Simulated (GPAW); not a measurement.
Crystal: SnO2 (Cassiterite).

```xyz
6
Lattice="4.7380 0.0000 0.0000 0.0000 4.7380 0.0000 0.0000 0.0000 3.1865" Properties=species:S:1:pos:R:3 pbc="T T T"
Sn    2.3690    2.3690    1.5933
Sn    0.0000    0.0000    0.0000
O     3.8240    0.9140    1.5933
O     3.2830    3.2830    0.0000
O     0.9140    3.8240    1.5933
O     1.4550    1.4550    0.0000
```

```yaml
Program: GPAW 26.7.0
Task: relaxation of cell and atoms
Functional: PBE
Dispersion: D4
Potentials_or_basis: GPAW PAW data sets (gpaw-data 1.2.1)
Cutoff: 800 eV
Basis: pw
k_mesh: 4 × 4 × 5
Occupations: fermi-dirac, width 0.05 eV
Spin: no spin polarisation
```

At the start: pressure 6.0 GPa; volume 11.92 Å³/atom.

Q: Where does the relaxation end?

A: Over 12 steps the energy falls by 6.9 meV/atom and the volume is 12.24 Å³/atom (+2.7 %); space group P4_2/mnm (No. 136, to 0.05 Å).

Step by step:
| step | energy change (eV) | largest force (eV/Å) | pressure (GPa) | volume (Å³) |
| --- | --- | --- | --- | --- |
| 1 | 0.0000 | 0.2582 | 5.96 | 71.53 |
| 2 | -0.0083 | 0.1859 | 5.36 | 71.69 |
| 3 | -0.0202 | 0.0638 | 4.27 | 72.00 |
| 4 | -0.0302 | 0.0692 | 2.85 | 72.42 |
| 5 | -0.0358 | 0.1644 | 1.30 | 72.93 |
| 6 | -0.0380 | 0.1884 | -0.14 | 73.45 |
| 7 | -0.0384 | 0.1777 | -0.13 | 73.45 |
| 8 | -0.0390 | 0.1575 | -0.10 | 73.45 |
| 9 | -0.0398 | 0.1285 | -0.06 | 73.44 |
| 10 | -0.0405 | 0.0924 | -0.01 | 73.44 |
| 11 | -0.0411 | 0.0510 | 0.05 | 73.44 |
| 12 | -0.0413 | 0.0067 | 0.12 | 73.44 |

Final structure:
```cif
data_structure
_symmetry_space_group_name_H-M 'P 1'
_symmetry_Int_Tables_number 1
_cell_length_a 4.7751
_cell_length_b 4.7751
_cell_length_c 3.2208
_cell_angle_alpha 90.000
_cell_angle_beta 90.000
_cell_angle_gamma 90.000
_cell_volume 73.44
loop_
_atom_site_label
_atom_site_type_symbol
_atom_site_fract_x
_atom_site_fract_y
_atom_site_fract_z
_atom_site_occupancy
Sn1 Sn 0.50000 0.50000 0.50000 1
Sn2 Sn 0.00000 0.00000 0.00000 1
O1 O 0.80607 0.19393 0.50000 1
O2 O 0.69393 0.69393 0.00000 1
O3 O 0.19393 0.80607 0.50000 1
O4 O 0.30607 0.30607 0.00000 1
```

Caveat: the k mesh is coarse; the real-space grid changes only in steps as the cell moves.

The PBE+D4 cell relaxation behind this (6 atoms in its input) took 7 min on one thread of Arm Neoverse V2. The host was shared with other jobs.
